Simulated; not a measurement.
Crystal: CaGe2Pd2.

```
Pd Ge Ca
1.0
    -2.15458    2.15458    5.05605
     2.15458   -2.15458    5.05605
     2.15458    2.15458   -5.05605
Pd Ge Ca
2 2 1
Direct
  0.25000 0.75000 0.50000
  0.75000 0.25000 0.50000
  0.62379 0.62379 0.00000
  0.37621 0.37621 0.00000
  0.00000 0.00000 0.00000
```

The cell is a database's computed one.

| Quantity | Value |
| --- | --- |
| Program | unnamed code |
| Task | relaxation of cell and atoms |
| Functional | BLYP |
| Potentials or basis | built-in PAW |
| Cutoff | 420 eV (not typed: the program's choice for these potentials) |
| k mesh | 9 × 9 × 9 |
| Occupations | fermi-dirac, width 0.05 eV |
| Spin | no spin polarisation |

At the start: volume 18.78 Å³/atom.

**Question.** Where does the relaxation end?

**Answer.** It ends after 6 steps and the volume is 20.53 Å³/atom (+9.4 %); space group I4/mmm (No. 139, to 0.05 Å).

The path:
```
step  energy change (eV)  largest force (eV/Å)  volume (Å³)
   1              0.0000                0.2489        93.89
   2             -0.1908                0.1680       102.59
   3             -0.1948                0.0773       102.55
   4             -0.1966                0.0091       102.63
   5             -0.1967                0.0025       102.66
   6             -0.1988                0.0024       102.66
```

Final structure:
```yaml
crystal:
  lattice:
    - [-2.24915, 2.24915, 5.07366]
    - [2.24915, -2.24915, 5.07366]
    - [2.24915, 2.24915, -5.07366]
  atoms:
    - { symbol: Pd, position: [0.25000, 0.75000, 0.50000] }
    - { symbol: Pd, position: [0.75000, 0.25000, 0.50000] }
    - { symbol: Ge, position: [0.62816, 0.62816, 0.00000] }
    - { symbol: Ge, position: [0.37184, 0.37184, 0.00000] }
    - { symbol: Ca, position: [0.00000, 0.00000, 0.00000] }
```

Caveat: the plane-wave basis is chosen anew once the cell has moved, so the energies of steps on either side of that aren't comparable; the PAW data sets come from PBE, with cores solved anew for the run's functional, which leaves a small shift of forces and pressure.

Time and hardware: the BLYP cell relaxation behind this (5 atoms in its input) took 49 s on 2 threads of Intel Xeon Platinum 8259CL (Skylake/Cascade Lake), with a peak memory of 0.67 GiB. The command was `dft run input.yaml --threads 2 --pin off --max-ram 5632MiB --backend cpu --events-out ev --progress --plain --runs-dir out`. The host was shared, so the time is rough. The program was a development build.
